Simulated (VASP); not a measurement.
## AgRhO2: equation of state with PBE

Crystal: AgRhO2.

```
Ag Rh O
1.0
     1.55922    0.90021    6.33312
    -1.55922    0.90021    6.33312
     0.00000   -1.80043    6.33312
Ag Rh O
1 1 2
Direct
  0.00000 0.00000 0.00000
  0.50000 0.50000 0.50000
  0.11303 0.11303 0.11303
  0.88697 0.88697 0.88697
```

The cell comes from a database or a generator and needn't be the stable form of this composition.

```json
{
  "Program": "VASP 6.6.1",
  "Task": "equation of state",
  "Functional": "PBE",
  "Potentials or basis": "VASP PAW PBE potentials, release 64 (Ag, Rh_pv, O)",
  "Cutoff": "520 eV",
  "k mesh": "10 × 10 × 10",
  "Occupations": "fermi-dirac, width 0.05 eV",
  "Spin": "no spin polarisation",
  "Further INCAR settings": "ALGO = Normal; EDIFF = 1e-07; NBANDS = 27"
}
```

- Equilibrium volume: 13.13 Å³/atom
- Bulk modulus at fixed shape and positions: 161 GPa
- Pressure derivative of the bulk modulus: 5.0

Energy against volume, from the lowest point:
| volume (Å³/atom) | energy (meV/atom) |
| --- | --- |
| 12.534 | 14.57 |
| 12.801 | 4.13 |
| 13.067 | 0.00 |
| 13.334 | 1.47 |
| 13.601 | 7.88 |
| 13.867 | 18.68 |
| 14.134 | 33.36 |

All runs of the series together: 42 min on 1 thread of AMD EPYC 9R45 (Zen 5), on a shared host.

Caveat: the cell was scaled at fixed shape and fractional positions, which overstates the stiffness of a crystal with free parameters, most of all of layers and chains.
